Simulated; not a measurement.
input.yaml for Te2Pd

```yaml
crystal:
  lattice:
    - [4.0700878408, 0.0, 0.0]
    - [-2.0350439204, 3.5247994658, 0.0]
    - [0.0, 0.0, 5.23308461]
  atoms:
    - { symbol: Te, position: [0.3333333333, 0.6666666667, 0.26109091] }
    - { symbol: Te, position: [0.6666666667, 0.3333333333, 0.73890909] }
    - { symbol: Pd, position: [0.0, 0.0, 0.0] }
basis:
  ecutwfc: 400
kpoints:
  mp_grid: { grid: [3, 3, 1] }
hamiltonian:
  xc: r2scan
scf:
  occupations: { method: gaussian, width: 0.057 }
  n_extra_bands: 5
  eigensolver: { kind: davidson, full_accuracy: true }
  max_iter: 300
output:
  forces: true
  stress: true
  eigenvalues: true
```

Command:

```bash
dft run input.yaml --threads 1 --pin off --max-ram 1331MiB --backend cpu --events-out ev --progress --plain --runs-dir out
```

From the log (HF is the Harris–Foulkes energy, dr2 the density residual in eV):

```text
Warning: basis.ecutwfc = 400 eV is below the records' recommended 500 eV, and the density's cutoff is lower with it unless basis.ecutrho_ratio is high enough to keep the records' density cutoff: compare with a run at a higher cutoff
scf.n_extra_bands = 5 over 25 filled bands (N_el = 50.0): the run solves 30 bands
Pseudopotential: Te, paw, valence charge 16, recommended cutoff 500 eV (meta_gga)
Pseudopotential: Pd, paw, valence charge 18, recommended cutoff 500 eV (meta_gga)
Crystal: 3 atoms, lattice volume = 75.075 Å³
Basis set: ecut = 400 eV, 1409 PW (Γ), exchange–correlation on 108×108×144 points (64 copies of the dense FFT grid, shifted against one another)
Bands: 30, of which v1, the nominal top of the filled ones, is band 25 counted from 1 (24 counted from 0)
Symmetry: 12 space group operations
Space group: P-3m1 (ITA 164), of the structure as read, at distance tolerance 4.2e-5 Å
k-points: 3 of 9
PAW frozen core: Te, regenerated for the run's functional (the file was generated under x = pbe(κ = 0.804, μ = 0.2195), c = pbe(β = 0.0667))
PAW frozen core: Pd, regenerated for the run's functional (the file was generated under x = pbe(κ = 0.804, μ = 0.2195), c = pbe(β = 0.0667))
Initial density: superposition of atomic densities, corrected by the library's trained network
SCF iter   1: HF=-20976.474303 eV  Δρ=7.99e-3  dr2=2.21e-2  dr2_τ=1.69e-2 (applied; sched 1.00e-12) reapply=3
SCF iter   2: HF=-20976.498874 eV  Δρ=2.36e-3  dr2=8.46e-3  dr2_τ=1.82e-4 (applied; sched 1.00e-12)
SCF iter   3: HF=-20976.498369 eV  Δρ=1.86e-3  dr2=3.38e-3  dr2_τ=4.98e-5 (applied; sched 1.00e-12)
SCF iter   4: HF=-20976.498155 eV  Δρ=1.37e-3  dr2=2.24e-3  dr2_τ=3.20e-5 (applied; sched 1.00e-12)
   ...
SCF iter   7: HF=-20976.497862 eV  Δρ=5.52e-5  dr2=2.26e-6  dr2_τ=1.62e-7 (applied; sched 1.00e-12)
SCF iter   8: HF=-20976.497863 eV  Δρ=1.38e-5  dr2=1.55e-7  dr2_τ=8.64e-9 (applied; sched 1.00e-12)
SCF iter   9: F=-20976.497863 eV  HF=-20976.497863 eV  Δρ=1.79e-6  dr2=1.85e-9  dr2_τ=9.76e-11 (applied; sched 1.00e-12)
SCF 1 converged in 9 iterations: F = -20976.497863 eV  dr2 = 1.85e-9
SCF converged after 9 iterations
Free energy (F): -20976.497863 eV
E sigma→0 (E₀):  -20976.492170 eV
Entropy (-TS):   -0.011385 eV (-3.795 meV/atom)
Fermi energy:    11.902709 eV
--- Forces (eV/Å), atoms counted from 1 ---
  atom   1  Te     0.00000000    -0.00000000     0.30247414
  atom   2  Te     0.00000000     0.00000000    -0.30247414
  atom   3  Pd     0.00000000     0.00000000     0.00000000
--- Stress (GPa, compression-positive) ---
       -5.437905       0.000000       0.000000
        0.000000      -5.437905      -0.000000
        0.000000      -0.000000      11.349125
  P = ⅓ Tr σ = 0.1578 GPa (1.578 kbar)
```

These settings were drawn at random to show what each does; none of the numbers is a converged property of the crystal.

Wall-clock times with 3 atoms in the input: PBE single point, 5.8 s; r2SCAN single point, 9 s. They ran on one thread (processor not recorded). Each time covers all that its run computed. The program was a development build.
